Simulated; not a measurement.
**Searching the electronic states of Ta2Ni**

How much does the result for Ta2Ni depend on the starting moments? The same cell is run from several starts. The cell (6 atoms) is Ta2Ni in its deposited structure (space group I4/mcm). Source: COD entry 1522296, which need not be the ambient phase.

Method: DFT PBE, PAW, plane waves, scalar-relativistic.

## Step 1: The system as given

Symmetry: I4/mcm, No. 140, tetragonal system. The conventional cell has a = 6.216 Å, b = 6.216 Å, c = 4.872 Å, α = 90.00°, β = 90.00°, γ = 90.00°. Ta (site symmetry m2m) has 4 Ni at 2.64 Å and 3 Ta at 2.78 to 2.92 Å as nearest neighbours. Ni (site symmetry 422) has 2 Ni at 2.44 Å and 8 Ta at 2.64 Å as nearest neighbours.

Coordinates:

```cif
data_structure
_symmetry_space_group_name_H-M 'I4/mcm'
_symmetry_Int_Tables_number 140
_cell_length_a 6.2160
_cell_length_b 6.2160
_cell_length_c 4.8720
_cell_angle_alpha 90.000
_cell_angle_beta 90.000
_cell_angle_gamma 90.000
_cell_volume 188.25
loop_
_atom_site_label
_atom_site_type_symbol
_atom_site_symmetry_multiplicity
_atom_site_Wyckoff_symbol
_atom_site_fract_x
_atom_site_fract_y
_atom_site_fract_z
_atom_site_occupancy
Ta1 Ta 8 h 0.15800 0.65800 0.00000 1
Ni1 Ni 4 a 0.00000 0.00000 0.25000 1
```

In tables a label like Ni6 counts atoms in the order of input.yaml; a structure file may count by element.

Planned first: parallel moments, plain SCF; opposed moments +-, plain SCF; no spin polarisation; spin on, no moments given (the program may seed its own), plain SCF. Further starts follow from what these give.

“Plain SCF” means no search for lower states. 

The total moment includes the space between the atomic spheres.

## Step 2: Parallel moments, plain SCF

input.yaml

```yaml
crystal:
  lattice:
    - [-3.108, 3.108, 2.436]
    - [3.108, -3.108, 2.436]
    - [3.108, 3.108, -2.436]
  atoms:
    - { symbol: Ta, position: [0.158, 0.658, 0.816] }
    - { symbol: Ta, position: [0.658, 0.842, 0.5] }
    - { symbol: Ta, position: [0.842, 0.342, 0.184] }
    - { symbol: Ta, position: [0.342, 0.158, 0.5] }
    - { symbol: Ni, position: [0.75, 0.75, 0.0], spin: 2.0 }
    - { symbol: Ni, position: [0.25, 0.25, 0.0], spin: 2.0 }
magnetization:
  spin_polarized: true
hamiltonian:
  xc: pbe
  pseudopotentials: { kind: paw }
basis:
  ecutwfc: 420
kpoints:
  mp_grid: { grid: [6, 6, 5] }
scf:
  occupations: { method: fermi_dirac, width: 0.05 }
  lower_state_search: "off"
output:
  forces: true
  stress: true
```

Standard output, cut to the lines that bear on the results:

```text
Warning: crystal.symmetry: narrowed to the stabiliser of the k-point mesh — unitary ops 16 → 4; excluded 12 operations that carry a point of the 6×6×5 mesh (shift [0, 0, 0]) off the mesh (the run samples exactly the mesh kpoints.mp_grid names, as under crystal.symmetry.detect: false, and [...]
Pseudopotentials: kind: paw
Pseudopotential: Ta, paw, valence charge 13, recommended cutoff 420 eV (normal), Ta.paw
Pseudopotential: Ni, paw, valence charge 18, recommended cutoff 420 eV (normal), Ni.paw
Functional definition: PBE
[...]
Crystal: 6 atoms, lattice volume = 94.124 Å³
Basis set: ecut = 420 eV, 1841 PW (Γ), exchange–correlation on 72×72×72 points (8 copies of the dense FFT grid, shifted against one another)
Bands: 56, of which v1, the nominal top of the filled ones, is band 44 counted from 1 (43 counted from 0)
Symmetry: 4 space group operations
k-points: 55 of 180
[...]
Starting moments: Σ|m| = 4 μB on 2 of 6 sites
[...]
SCF iter   1: F=—  HF=-51410.936278 eV  |F-HF|=—  |Δ(HF+E_count)|=         —  Δρ=1.44e-1 (↑6.92e-2 ↓1.44e-1)  dr2=1.35e1  dr2_m=9.00e0  M=0.780 μB ∫|m|=1.034 μB  β_m=0.30  ethr=3.10e-3  ⟨swp⟩=5.7  Hψ=19503  notcnv=0  defer=65
[...]
spin=Collinear: Kerker preconditioning applied to the charge; magnetization (m = ρ↑ − ρ↓) channel mixes plain (no charge-response kernel on spin).
[...]
spin-set hold released at iteration 5 (the charge has settled, or the pull on large starting moments outlasts its swing): the magnetisation degrees of freedom join the quasi-Newton model from the next iteration; the mixer history was flushed
[...]
SCF iter  17: F=-51409.954097 eV  HF=-51409.954097 eV  |F-HF|=6.98e-10  |Δ(HF+E_count)|=  2.98e-10  Δρ=5.15e-7 (↑5.15e-7 ↓5.03e-7)  dr2=7.23e-10  dr2_m=8.60e-12  M=-0.000 μB ∫|m|=0.000 μB  ethr=1.00e-12  ⟨swp⟩=1.0  Hψ=14371  notcnv=0
WARN: the starting moments were not kept: the SCF closed with an absolute magnetisation of 1.2e-5 μB, where they sum to 4 μB in size (2 sites). That is at most 0.1 of that sum. Measured as dr2_m measures the in/out step, that magnetisation stands 1.1e-11 eV from none, at or under the [...]
SCF converged after 17 iterations
Magnetization: -0.0000 μB (44.0000 up, 44.0000 down)
Absolute magnetization: 0.0000 μB (∫|ρ↑−ρ↓|, with the PAW one-centre terms)
Spin contamination: 0.0000 ħ² per cell (⟨S²⟩ above its minimum at these occupations)
Per-site moments (μB) at R_I (Å): [(-2.2757355518182795e-6, 1.0888305468761794), (1.1220231946924512e-6, 1.0888305468761794), (-2.2757355516258184e-6, 1.0888305468761792), (1.1220231945470106e-6, 1.0888305468761794), (-1.5531554497376363e-7, 1.00485), (-1.5531554495189245e-7, 1.00485)]
Free energy (F): -51409.954097 eV
[...]
E sigma→0 (E₀):  -51409.929303 eV
Entropy (-TS):   -0.049586 eV (-8.264 meV/atom)
Fermi energy:    18.791288 eV
[...]
--- Forces (eV/Å), atoms counted from 1 ---
  atom   1  Ta     0.10471048     0.10471048    -0.03964156
  atom   2  Ta    -0.09593082     0.09593082     0.00000000
  atom   3  Ta    -0.10471048    -0.10471048     0.03964156
  atom   4  Ta     0.09593082    -0.09593082     0.00000000
  atom   5  Ni    -0.00780772     0.00780772     0.00000000
  atom   6  Ni     0.00780772    -0.00780772     0.00000000
[...]
--- Stress (GPa, compression-positive) ---
        1.138876      -0.028490      -0.011679
       -0.028490       1.138876      -0.011679
       -0.011679      -0.011679      -0.320398
  P = ⅓ Tr σ = 0.6525 GPa (6.525 kbar)
```

It took 35 s on 2 threads of an Arm CPU, shared host; peak memory 0.66 GiB.

The state reached is non-magnetic, no gap on the k-mesh.

## Step 3: Opposed moments +-, plain SCF

Changes to input.yaml since step 2:

```diff
@@ -11,3 +11,3 @@
     - { symbol: Ni, position: [0.75, 0.75, 0.0], spin: 2.0 }
-    - { symbol: Ni, position: [0.25, 0.25, 0.0], spin: 2.0 }
+    - { symbol: Ni, position: [0.25, 0.25, 0.0], spin: -2.0 }
 magnetization:
```

Standard output, cut to the lines that bear on the results:

```text
Warning: crystal.symmetry: narrowed to the stabiliser of the k-point mesh — unitary ops 8 → 2; excluded 6 operations that carry a point of the 6×6×5 mesh (shift [0, 0, 0]) off the mesh (the run samples exactly the mesh kpoints.mp_grid names, as under crystal.symmetry.detect: false, and [...]
[... 12 lines as in an earlier run ...]
Symmetry: 2 space group operations
k-points: 55 of 180 (time reversal used)
[... 6 lines as in an earlier run ...]
Starting moments: Σ|m| = 4 μB on 2 of 6 sites
[... 2 lines as in an earlier run ...]
SCF iter   1: F=—  HF=-51410.922034 eV  |F-HF|=—  |Δ(HF+E_count)|=         —  Δρ=1.14e-1 (↑1.14e-1 ↓1.14e-1)  dr2=1.38e1  dr2_m=9.28e0  M=-0.000 μB ∫|m|=1.016 μB  β_m=0.30  ethr=3.10e-3  ⟨swp⟩=5.2  Hψ=19228  notcnv=0  defer=135
[...]
[... 1 line as in an earlier run ...]
[...]
spin-set hold released at iteration 2 (the charge has settled, or the pull on large starting moments outlasts its swing): the magnetisation degrees of freedom join the quasi-Newton model from the next iteration; the mixer history was flushed
[...]
SCF iter  14: F=-51409.954097 eV  HF=-51409.954097 eV  |F-HF|=5.24e-10  |Δ(HF+E_count)|=  7.71e-10  Δρ=4.25e-7 (↑3.82e-7 ↓4.25e-7)  dr2=5.60e-10  dr2_m=7.26e-12  M=0.000 μB ∫|m|=0.000 μB  ethr=1.54e-11  ⟨swp⟩=2.0  Hψ=15471  notcnv=0
WARN: the starting moments were not kept: the SCF closed with an absolute magnetisation of 7.8e-6 μB, where they sum to 4 μB in size (2 sites). That is at most 0.1 of that sum. Measured as dr2_m measures the in/out step, that magnetisation stands 3.8e-12 eV from none, at or under the [...]
SCF converged after 14 iterations
Magnetization: 0.0000 μB (44.0000 up, 44.0000 down)
Absolute magnetization: 0.0000 μB (∫|ρ↑−ρ↓|, with the PAW one-centre terms)
Spin contamination: 0.0000 ħ² per cell (⟨S²⟩ above its minimum at these occupations)
Per-site moments (μB) at R_I (Å): [(6.567834683100989e-8, 1.0888305468761794), (1.4908174184307045e-6, 1.0888305468761794), (6.5678346658956e-8, 1.0888305468761792), (-1.3517322378048395e-6, 1.0888305468761794), (-2.938946197542351e-7, 1.00485), (-2.974443977347505e-7, 1.00485)]
Free energy (F): -51409.954097 eV
[...]
E sigma→0 (E₀):  -51409.929303 eV
Entropy (-TS):   -0.049586 eV (-8.264 meV/atom)
Fermi energy:    18.791292 eV
[... 28 lines left out: energy terms, forces, stress ...]
```

Run time: 51 s. Hardware: 2 threads of an Arm CPU, shared host; peak memory 0.66 GiB.

The run ends in the same state as step 2 (non-magnetic); it took 14 iterations.

## Step 4: No spin polarisation

Changes to input.yaml since step 3:

```diff
@@ -10,6 +10,4 @@
     - { symbol: Ta, position: [0.342, 0.158, 0.5] }
-    - { symbol: Ni, position: [0.75, 0.75, 0.0], spin: 2.0 }
-    - { symbol: Ni, position: [0.25, 0.25, 0.0], spin: -2.0 }
-magnetization:
-  spin_polarized: true
+    - { symbol: Ni, position: [0.75, 0.75, 0.0] }
+    - { symbol: Ni, position: [0.25, 0.25, 0.0] }
 hamiltonian:
```

Standard output, cut to the lines that bear on the results:

```text
[... 12 lines as in an earlier run ...]
Bands: 53, of which v1, the nominal top of the filled ones, is band 44 counted from 1 (43 counted from 0)
[... 7 lines as in an earlier run ...]
[...]
[... 2 lines as in an earlier run ...]
SCF iter   1: F=—  HF=-51409.955230 eV  |F-HF|=—  |Δ(HF+E_count)|=         —  Δρ=8.07e-3  dr2=3.85e-2  ethr=1.77e-3  ⟨swp⟩=5.0  Hψ=9558  notcnv=0  defer=24
[...]
SCF iter   7: F=-51409.954097 eV  HF=-51409.954097 eV  |F-HF|=2.24e-9  |Δ(HF+E_count)|=   1.15e-8  Δρ=2.79e-6  dr2=5.27e-9  ethr=1.14e-10  ⟨swp⟩=4.0  Hψ=10235  notcnv=0
[...]
SCF converged after 7 iterations
Free energy (F): -51409.954097 eV
[...]
E sigma→0 (E₀):  -51409.929303 eV
Entropy (-TS):   -0.049586 eV (-8.264 meV/atom)
Fermi energy:    18.791295 eV
[... 28 lines left out: energy terms, forces, stress ...]
```

Wall time 7.9 s (2 threads of an Arm CPU, shared host); peak memory 0.51 GiB.

Nothing new: the 7 iterations lead to the state found in step 2 (non-magnetic).

## Step 5: Spin on, no moments given (the program may seed its own), plain SCF

Changes to input.yaml since step 4:

```diff
@@ -25 +25,3 @@
   stress: true
+magnetization:
+  spin_polarized: true
```

Standard output, cut to the lines that bear on the results:

```text
[... 1 line as in an earlier run ...]
band count auto-derived: 58 (N_el = 88.0; filled up to band 44; 53 by the electrons, moments and atoms)
[... 11 lines as in an earlier run ...]
Bands: 58, of which v1, the nominal top of the filled ones, is band 44 counted from 1 (43 counted from 0)
[... 7 lines as in an earlier run ...]
[...]
[... 2 lines as in an earlier run ...]
SCF iter   1: F=—  HF=-51411.836239 eV  |F-HF|=—  |Δ(HF+E_count)|=         —  Δρ=8.65e-2 (↑8.65e-2 ↓8.65e-2)  dr2=2.08e1  dr2_m=0.00e0  M=0.000 μB ∫|m|=0.000 μB  β_m=0.30  ethr=3.10e-3  ⟨swp⟩=4.8  Hψ=9568  notcnv=0  defer=50
[...]
[... 1 line as in an earlier run ...]
[...]
SCF iter  16: F=-51409.954097 eV  HF=-51409.954097 eV  |F-HF|=4.29e-10  |Δ(HF+E_count)|=   2.14e-9  Δρ=7.31e-7 (↑7.31e-7 ↓7.31e-7)  dr2=1.47e-9  dr2_m=0.00e0  M=0.000 μB ∫|m|=0.000 μB  ethr=6.09e-11  ⟨swp⟩=2.0  Hψ=9545  notcnv=0
[...]
SCF converged after 16 iterations
an eigenvalue changed by more than its tolerance at an iteration that met the thresholds in force, so the SCF went on 1 time: the last check found none over its tolerance
Magnetization: 0.0000 μB (44.0000 up, 44.0000 down)
Absolute magnetization: 0.0000 μB (∫|ρ↑−ρ↓|)
Spin contamination: 0.0000 ħ² per cell (⟨S²⟩ above its minimum at these occupations)
Per-site moments (μB) at R_I (Å): [(0.0, 1.0888305468761794), (0.0, 1.0888305468761794), (0.0, 1.0888305468761792), (0.0, 1.0888305468761794), (0.0, 1.00485), (0.0, 1.00485)]
Free energy (F): -51409.954097 eV
[...]
E sigma→0 (E₀):  -51409.929303 eV
Entropy (-TS):   -0.049586 eV (-8.264 meV/atom)
Fermi energy:    18.791289 eV
[... 28 lines left out: energy terms, forces, stress ...]
```

It took 25 s on 2 threads of an Arm CPU, shared host; peak memory 0.67 GiB.

This is the state of step 2 again (non-magnetic), after 16 iterations.

(Continued in part 2 of 2.)
